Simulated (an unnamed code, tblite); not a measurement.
# Rb$_{3}$Sb with GFN1-xTB from a Python script

These are simulated results from tblite 0.8.0, not measurements. The cell began as a database structure and was relaxed with r2SCAN in plane waves (unnamed code). All runs are without spin polarisation.

It is cubic, Fm-3m (No. 225); conventional cell a = 8.836 Å, 43.11 Å³ an atom. Rb has 8 Rb at 3.83 Å and 6 Sb at 4.42 Å; Rb has 4 Rb at 3.83 Å and 4 Sb at 3.83 Å; Sb has 14 Rb at 3.83–4.42 Å.

tblite solves periodic systems at the zone centre alone, so the script builds a cluster of 1×1×1 conventional cells (16 atoms), which folds in a coarse mesh of k points.

Input script:

```python
import json
from ase import Atoms
from ase.build import make_supercell
from ase.units import Bohr, GPa, Hartree
from tblite.interface import Calculator

atoms = Atoms(['Rb', 'Rb', 'Rb', 'Sb'],
              cell=[[-0.0, 4.417927, 4.417927], [4.417927, 0.0, 4.417927], [4.417927, 4.417927, 0.0]],
              scaled_positions=[[-0.0, -0.0, -0.0], [0.75, 0.75, 0.75], [0.25, 0.25, 0.25], [0.5, 0.5, 0.5]],
              pbc=True)
cluster = make_supercell(atoms, [[-1, 1, 1], [1, -1, 1], [1, 1, -1]])
calc = Calculator('GFN1-xTB', cluster.numbers, cluster.positions / Bohr, lattice=cluster.cell[:] / Bohr, periodic=cluster.pbc)
calc.set('temperature', 0.02 / Hartree)
calc.set('max-iter', 150)
res = calc.singlepoint()
levels = res.get('orbital-energies') * Hartree
nv = round(res.get('orbital-occupations').sum() / 2)
cells = len(cluster) // len(atoms)
out = {'energy_per_cell': res.get('energy') * Hartree / cells, 'homo': levels[nv - 1], 'lumo': levels[nv],
       'stress': (-res.get('virial') * Hartree / cluster.get_volume() / GPa).tolist(), 'charges': res.get('charges')[:len(atoms)].tolist(), 'electrons': 2 * nv / cells}
json.dump(out, open('results.json', 'w'))
for key, value in out.items():
    print(key, value)
```

Command: `python run.py`.

What it printed:

```
------------------------------------------------------------
  cycle        total energy    energy error   density error
------------------------------------------------------------
      1      24.94131601919   2.4867114E+01   7.2575654E-01
      2      264.6807104580   2.3973939E+02   1.9985541E+00
      3      185.8319382665  -7.8848772E+01   1.6567162E+00
      4      958.1705164264   7.7233858E+02   2.4078994E+00
      5      1057.339509687   9.9168993E+01   2.5466096E+00
      6      135.3705306092  -9.2196898E+02   1.0121463E+00
      7      110.8638440654  -2.4506687E+01   9.2501449E-01
      8      32.91945441575  -7.7944390E+01   1.2337897E+00
      9      124.8527277049   9.1933273E+01   1.1378157E+00
     10      152.4989345644   2.7646207E+01   1.2776040E+00
     11      156.4638257297   3.9648912E+00   1.2558062E+00
     12      74.45427048197  -8.2009555E+01   1.0057839E+00
     13      76.27495003740   1.8206796E+00   1.0090223E+00
     14      80.53033825857   4.2553882E+00   1.0168211E+00
     15      128.5088800676   4.7978542E+01   1.1652505E+00
     16      27.25441432677  -1.0125447E+02   1.5614827E+00
     17      73.36638973960   4.6111975E+01   9.6847013E-01
     18      72.40708373239  -9.5930601E-01   9.6581758E-01
     19      71.41103113183  -9.9605260E-01   8.8736386E-01
     20      70.26683521719  -1.1441959E+00   8.4265736E-01
     21      69.98709851504  -2.7973670E-01   8.3616245E-01
     22      40.52689818156  -2.9460200E+01   9.2494087E-01
     23      66.28817541134   2.5761277E+01   7.0386451E-01
     24      9.107872206379  -5.7180303E+01   9.0992820E-01
     25      7.631266870845  -1.4766053E+00   8.8240375E-01
     26      3.277898176583  -4.3533687E+00   6.4550454E-01
     27      19.87008286095   1.6592185E+01   7.5515563E-01
     28      27.10653753172   7.2364547E+00   8.0288511E-01
     29      26.67822403290  -4.2831350E-01   7.8930549E-01
     30      8.699528722621  -1.7978695E+01   6.2830303E-01
     31     -11.56136020551  -2.0260889E+01   2.9222649E-01
     32      328.0488076225   3.3961017E+02   1.7097762E+00
     33      132.2359800472  -1.9581283E+02   1.5405919E+00
     34      38.54596615730  -9.3690014E+01   7.3309304E-01
     35     -13.01685034406  -5.1562817E+01   3.8356413E-01
     36      154.2359509402   1.6725280E+02   1.1629990E+00
     37      80.18984517997  -7.4046106E+01   8.6821485E-01
     38     -3.444403740938  -8.3634249E+01   7.0917299E-01
     39     -6.885975391807  -3.4415717E+00   5.7586377E-01
     40      93.60140343305   1.0048738E+02   9.6684557E-01
     41      72.48317656059  -2.1118227E+01   8.3690749E-01
     42     -11.17643782702  -8.3659614E+01   5.0677064E-01
     43      110.3495626539   1.2152600E+02   1.0072084E+00
     44      71.16724856329  -3.9182314E+01   8.1493502E-01
     45     -8.416155057323  -7.9583404E+01   5.7692451E-01
     46     -5.614952056373   2.8012030E+00   2.7197887E-01
     47      291.9417196016   2.9755667E+02   1.5021424E+00
     48      74.21297415726  -2.1772875E+02   8.0773906E-01
     49     -2.888605990766  -7.7101580E+01   7.2729622E-01
     50    -0.2102607924570   2.6783452E+00   6.5244334E-01
     51     -3.632295498341  -3.4220347E+00   4.8913009E-01
     52     -13.37870020799  -9.7464047E+00   1.8409526E-01
     53      74.22282004469   8.7601520E+01   9.3204943E-01
     54      64.18624720050  -1.0036573E+01   8.0103164E-01
     55     -6.656274819756  -7.0842522E+01   4.3861093E-01
     56     -4.153177041617   2.5030978E+00   2.7141808E-01
     57      236.9375931582   2.4109077E+02   1.4277340E+00
     58      76.09792218320  -1.6083967E+02   8.0665381E-01
     59      3.394249184771  -7.2703673E+01   7.2435252E-01
     60      20.87614030450   1.7481891E+01   8.3364139E-01
     61      11.26137286966  -9.6147674E+00   6.2130906E-01
     62     -3.434750503863  -1.4696123E+01   3.3831516E-01
     63     -13.26700892484  -9.8322584E+00   8.1607355E-02
     64      88.40354454426   1.0167055E+02   1.0810582E+00
     65      22.56534153311  -6.5838203E+01   7.7029793E-01
     66      5.381861754293  -1.7183480E+01   4.7011936E-01
     67     -8.878473273178  -1.4260335E+01   2.6430840E-01
     68      5.258394050923   1.4136867E+01   4.7185313E-01
     69      238.5815705683   2.3332318E+02   1.4892414E+00
     70      67.50831468225  -1.7107326E+02   7.5867906E-01
     71     -8.865819485958  -7.6374134E+01   4.5524599E-01
     72     -11.95269084380  -3.0868714E+00   3.0036828E-01
     73     -12.34731223627  -3.9462139E-01   2.2423671E-01
     74     -13.47559329929  -1.1282811E+00   1.1373239E-01
     75     -12.44245454072   1.0331388E+00   1.1623453E-01
     76     -1.463085574929   1.0979369E+01   3.2510443E-01
     77      1.873473175478   3.3365588E+00   3.4341375E-01
     78     -7.932569212165  -9.8060424E+00   2.0677197E-01
     79     -13.43639180987  -5.5038226E+00   1.0201337E-01
     80     -13.72025910389  -2.8386729E-01   9.1090063E-02
     81     -13.71896537002   1.2937339E-03   7.3785945E-02
     82     -11.97054829804   1.7484171E+00   1.4631341E-01
     83     -8.301401311882   3.6691470E+00   2.2958588E-01
     84     -8.320374339055  -1.8973027E-02   2.1903539E-01
     85     -11.62775627202  -3.3073819E+00   1.3399599E-01
     86     -13.22946688132  -1.6017106E+00   7.8489474E-02
     87     -13.55932097287  -3.2985409E-01   6.5446975E-02
     88     -13.55234628604   6.9746868E-03   6.4924495E-02
     89     -13.32832498413   2.2402130E-01   7.0269924E-02
     90     -13.41144147232  -8.3116488E-02   5.6981294E-02
     91     -13.74468804565  -3.3324657E-01   2.9117557E-02
     92     -13.71933384278   2.5354203E-02   4.5611971E-02
     93     -13.61244759099   1.0688625E-01   5.7237283E-02
     94     -13.59575931617   1.6688275E-02   5.6556684E-02
     95     -13.66554581009  -6.9786494E-02   4.3669825E-02
     96     -13.73401077480  -6.8464965E-02   2.8913113E-02
     97     -13.76078135112  -2.6770576E-02   1.9512773E-02
     98     -13.76731136481  -6.5300137E-03   1.5163712E-02
     99     -13.76810955704  -7.9819222E-04   1.3158575E-02
    100     -13.76748586731   6.2368973E-04   1.1545613E-02
    101     -13.76792628811  -4.4042080E-04   9.5470107E-03
    102     -13.76983410152  -1.9078134E-03   7.0739235E-03
    103     -13.77183799705  -2.0038955E-03   4.5716831E-03
    104     -13.77307380337  -1.2358063E-03   2.4400326E-03
    105     -13.77354098502  -4.6718166E-04   9.0954821E-04
    106     -13.77357142602  -3.0440994E-05   6.0380537E-04
    107     -13.77347116695   1.0025907E-04   1.0594122E-03
    108     -13.77343733172   3.3835225E-05   1.1366385E-03
    109     -13.77350313748  -6.5805759E-05   7.9820235E-04
    110     -13.77357709788  -7.3960394E-05   3.9793052E-04
    111     -13.77359280673  -1.5708857E-05   2.8252267E-04
    112     -13.77359335278  -5.4604875E-07   1.7598047E-04
    113     -13.77359339041  -3.7625378E-08   6.0184357E-05
    114     -13.77359341072  -2.0316220E-08   5.8092147E-05
    115     -13.77359340353   7.1880741E-09   7.3335992E-05
    116     -13.77359340604  -2.5092035E-09   3.5749655E-05
    117     -13.77359343533  -2.9284966E-08   1.3467747E-05
------------------------------------------------------------

energy_per_cell -93.69964197785754
homo 45.84583797861019
lumo 45.84583798038466
stress [[3.6753866708735883, 0.00021986854975318193, 0.00021990047103170505], [0.0002198685497532313, 3.6753866350521704, 0.0002199066183259345], [0.0002199004710316184, 0.00021990661832594393, 3.6753864484980907]]
charges [0.3710843982719253, 0.4046752444980962, 0.41562098463928815, -1.1938743805690104]
electrons 8.0
```

The cycle table is in hartree for the whole cluster, and the lines after it are in eV (the energy for one cell). The printed stress is in GPa and positive in compression, and the pressure is its mean diagonal.

GFN1-xTB gives no gap at the points read. On the same cell, plane-wave PBE (unnamed code, 6×6×6 k points and the special points) gives a gap of 0.53 eV and r2SCAN a gap of 1.05 eV; on shared hosts these took about 1.7 and 4.1 core-seconds on the 4-atom cell. Spin-orbit coupling, left out in all these runs, can cut or reorder the gap by tenths of an eV, up to about 1 eV with Pb or Bi. This method closes a gap that PBE finds, a failure in kind.

The same script was run on cells scaled at fixed shape and fractional coordinates:

```tsv
volume (Å³/atom)	energy (meV/atom)	pressure (GPa, positive in compression)	gap (eV)
37.94	205.1	9.98	0.00
40.53	77.6	6.12	0.00
43.11	0.0	3.68	0.00
45.70	-45.5	2.08	0.00
48.29	-70.1	1.03	0.00
```

The minimum lies beyond the largest of these volumes.

xTB was fitted mostly to molecules, and a small cluster samples few k points, so gaps, pressures and kinks along a curve can be far from a solid's.

Spin-orbit coupling is left out, which matters wherever the heavy atoms make up the band edges.
